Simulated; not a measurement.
BaLiF3:

```xyz
5
Lattice="3.9886 0.0000 0.0000 0.0000 3.9886 0.0000 0.0000 0.0000 3.9886" Properties=species:S:1:pos:R:3 pbc="T T T"
Ba    0.0000    0.0000    0.0000
F     1.9943    0.0000    1.9943
F     1.9943    1.9943    0.0000
F     0.0000    1.9943    1.9943
Li    1.9943    1.9943    1.9943
```

The cell comes from a database or a generator and needn't be the stable form of this composition.

Base run:

| Item | Value |
| --- | --- |
| Program | unnamed code |
| Functional | PBE0 |
| Potentials or basis | built-in PAW |
| Cutoff | 420 eV |
| Density cutoff | 1680 eV |
| k mesh | 4 × 4 × 4 |
| Occupations | fixed |
| Spin | no spin polarisation |

Its results: band gap on the k mesh 9.51 eV, direct.

Question: The run is repeated on the same cell with these changes: functional from PBE0 to HSE06; level from pbe0 to hse06. What comes out?

Answer: Band gap on the k mesh 8.74 eV, direct.

Caveats: spin-orbit coupling is left out, which moves the levels of the heavy elements.

Not every run made on this cell is shown here.

Wall time of the runs with 5 atoms in the input: HSE06 band structure, 24 s; PBE0 band structure, 27 s. They ran on one NVIDIA H100 GPU, with 2 threads of AMD EPYC 7R13 (Zen 3). Each time covers all that its run computed. The hosts were shared, so the times are rough. The program was a development build.
